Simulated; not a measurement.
# Deforming YbP

```
CELL_PARAMETERS angstrom
0.00000 2.77575 2.77575
2.77575 0.00000 2.77575
2.77575 2.77575 0.00000
ATOMIC_POSITIONS crystal
Yb 0.50000 0.50000 0.50000
P 0.00000 0.00000 0.00000
```

Atom numbers follow the list: Yb1, P2.

The cell is COD entry 1539819, as deposited and not checked against the literature; nothing was relaxed.

Semilocal functionals without a Hubbard term describe localised f shells poorly; where the shell is localised, the real material differs.

Spin–orbit coupling is left out, though it moves levels of the heavy atoms by tenths of an eV or more.

Method: DFT, PBE, all-electron LAPW, scalar-relativistic.

Settings: a Γ-centred 13×13×13 k mesh, Fermi–Dirac smearing of 0.03 eV, basis error target 0.25 meV/atom, no spin polarisation.

The unchanged cell is at 2.39 GPa.

In a metal, stresses and small energies carry noise from the k mesh.

x, y and z are the Cartesian axes of the cell as listed; fractional coordinates follow a strain, and an engineering shear is twice the off-diagonal strain component.

**Question.** One change gave: energy change under 1 meV/atom; stress change (xx, yy, zz, yz, xz, xy) 0.00, 0.00, 0.00, 0.00, 0.00, 0.37 GPa, compression positive. Which change was it?
A. equal xy, yz and zx engineering shear strains of +1 %
B. xy engineering shear strain of -1.5 %
C. atom 1 (Yb) moved by (0.0173, 0.0173, 0.0173) Å

**Answer.** B. For equal xy, yz and zx engineering shear strains of +1 %: energy change under 1 meV/atom; stress change (xx, yy, zz, yz, xz, xy) 0.00, 0.00, 0.00, -0.26, -0.26, -0.26 GPa, compression positive. For atom 1 (Yb) moved by (0.0173, 0.0173, 0.0173) Å: energy change +1 meV/atom; stress change (xx, yy, zz, yz, xz, xy) 0.02, 0.02, 0.02, -0.01, -0.01, -0.01 GPa, compression positive; change of the force on Yb1 (-0.104, -0.104, -0.104) eV/Å.

**Question.** What force constant does this one finite step give for Yb1 along its displacement (all its periodic images move with it)?

**Answer.** k = −ΔF·u/|u|² = 6.01 eV/Å², so the force pulls the atom back.

Timing: 4 timed runs behind this (inputs of 2 atoms) took 60 s to 3 min of wall time each, on one thread (processor not recorded). The program was a development build.
